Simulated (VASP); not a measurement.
Wanted: the native input for a VASP 6.6.1 run.

- Task: band structure
- Functional: LDA
- Potentials or basis: VASP PAW LDA potentials, release 64 (Cu, O)
- Cutoff: 520 eV
- k mesh: 10 × 10 × 5
- Occupations: fermi-dirac, width 0.05 eV
- Spin: no spin polarisation
- Further INCAR settings: ALGO = Fast; EDIFF = 1e-07; NBANDS = 25

Crystal: CuO (Tenorite).

```xyz
4
Lattice="2.3418 -1.7113 0.0000 2.3418 1.7113 0.0000 -0.8500 0.0000 5.0579" Properties=species:S:1:pos:R:3 pbc="T T T"
Cu    0.7459   -0.8557    2.5289
Cu    1.1709    0.8557    0.0000
O     1.7043    0.2793    3.7934
O     2.1293   -0.2793    1.2645
```

These files were run (other wordings do the same):

POSCAR

```
CuO
1.0
    2.3418500000     -1.7113000000      0.0000000000
    2.3418500000      1.7113000000      0.0000000000
   -0.8500274268      0.0000000000      5.0578693947
Cu O
2 2
Direct
    0.5000000000      0.0000000000      0.5000000000
    0.0000000000      0.5000000000      0.0000000000
    0.4184000000      0.5816000000      0.7500000000
    0.5816000000      0.4184000000      0.2500000000
```

INCAR.step1

```
SYSTEM = CuO
PREC = Accurate
ENCUT = 520
EDIFF = 1E-7
ISMEAR = -1
SIGMA = 0.05
LREAL = .False.
LASPH = .True.
NELM = 80
ALGO = Fast
ISIF = 2
LWAVE = .False.
LCHARG = .True.
LMAXMIX = 4
GGA = CA
NBANDS = 25
```

KPOINTS.step1

```
regular mesh
0
Gamma
  10 10 5
  0 0 0
```

INCAR.step2

```
SYSTEM = CuO
PREC = Accurate
ENCUT = 520
EDIFF = 1E-7
ISMEAR = 0
SIGMA = 0.05
LREAL = .False.
LASPH = .True.
NELM = 80
ALGO = Fast
ISIF = 2
LWAVE = .False.
LCHARG = .False.
LMAXMIX = 4
GGA = CA
NBANDS = 25
ICHARG = 11
```

KPOINTS.step2

```
path GYFLI,I1ZF1,YX1,XGN,MG
10
line-mode
reciprocal
 0.0000000000  0.0000000000  0.0000000000  G
-0.5000000000 -0.5000000000  0.0000000000  Y

-0.5000000000 -0.5000000000  0.0000000000  Y
-0.5247847702 -0.5247847702  0.3275098836  F

-0.5247847702 -0.5247847702  0.3275098836  F
-0.5000000000 -0.5000000000  0.5000000000  L

-0.5000000000 -0.5000000000  0.5000000000  L
-0.6335075857 -0.3664924143  0.5000000000  I

-0.3664924143  0.3664924143  0.5000000000  I1
 0.0000000000  0.0000000000  0.5000000000  Z

 0.0000000000  0.0000000000  0.5000000000  Z
-0.4752152298 -0.4752152298  0.6724901164  F1

-0.5000000000 -0.5000000000  0.0000000000  Y
-0.6127316330 -0.3872683670  0.0000000000  X1

-0.3872683670  0.3872683670  0.0000000000  X
 0.0000000000  0.0000000000  0.0000000000  G

 0.0000000000  0.0000000000  0.0000000000  G
-0.5000000000  0.0000000000  0.0000000000  N

-0.5000000000  0.0000000000  0.5000000000  M
 0.0000000000  0.0000000000  0.0000000000  G
```

Potentials or basis: VASP PAW LDA potentials, release 64 (Cu, O).

Launch:

```console
$ cat potpaw_LDA.64/Cu/POTCAR potpaw_LDA.64/O/POTCAR > POTCAR
$ cp INCAR.step1 INCAR
$ cp KPOINTS.step1 KPOINTS
$ mpirun -np 1 vasp_std > vasp.out
$ cp INCAR.step2 INCAR
$ cp KPOINTS.step2 KPOINTS
$ mpirun -np 1 vasp_std > vasp.out
```

Results of the run:

| Property | Result |
| --- | --- |
| Band gap along the path | none (metal or under the smearing width) |

Caveat: the log is that of the step along the path at fixed density, whose energy, stress, charges and moments have no meaning; the run has no spin polarisation; semilocal functionals often make such compounds metallic where correlation or magnetic order opens a gap, which also shifts bond lengths.

It took 2.7 min on 1 thread of Intel(R) Xeon(R) Platinum 8259CL CPU @ 2.50GHz (Skylake/Cascade Lake), with other jobs on the host, peak memory 0.23 GiB.
